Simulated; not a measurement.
Runs of the program on AlRh. Symmetry: Pm-3m, No. 221, cubic system. The conventional cell has a = 2.977 Å, b = 2.977 Å, c = 2.977 Å, α = 90.00°, β = 90.00°, γ = 90.00°. Around Rh (site symmetry m-3m) lie 8 Al at 2.58 Å. Al (site symmetry m-3m) has 8 Rh at 2.58 Å as nearest neighbours. The cell comes from a database or a generator and needn't be the stable form of this composition.

```csv
task,level,cutoff (eV),pressure (GPa),V0 of scaled cells (Å³/atom),B0 (GPa)
equation of state,LDA,-,-,(a),225
band structure,LDA,246,-6.2,-,-
equation of state,r2SCAN,-,-,13.21,214
band structure,PBEsol,246,(c),-,-
equation of state,PBEsol,-,-,(b),212
```

Alike in all rows: potentials or basis all-electron LAPW, scalar-relativistic; no spin polarisation; cell as given; k mesh 9 × 9 × 9; smearing fermi-dirac 0.05 eV; basis error allowed 0.001 eV/atom.

Problem. Fill in the values left out.

Solution. (a) 12.81; (b) 13.12; (c) -1.2.

Not every run made on this cell is shown here.

Timing: 5 timed runs behind this (inputs of 2 atoms) took 7.7 to 76 s of wall time each (median 47 s), on one thread of Intel Xeon at 2.7 GHz. The hosts were shared, so the times are rough. The program was a development build.
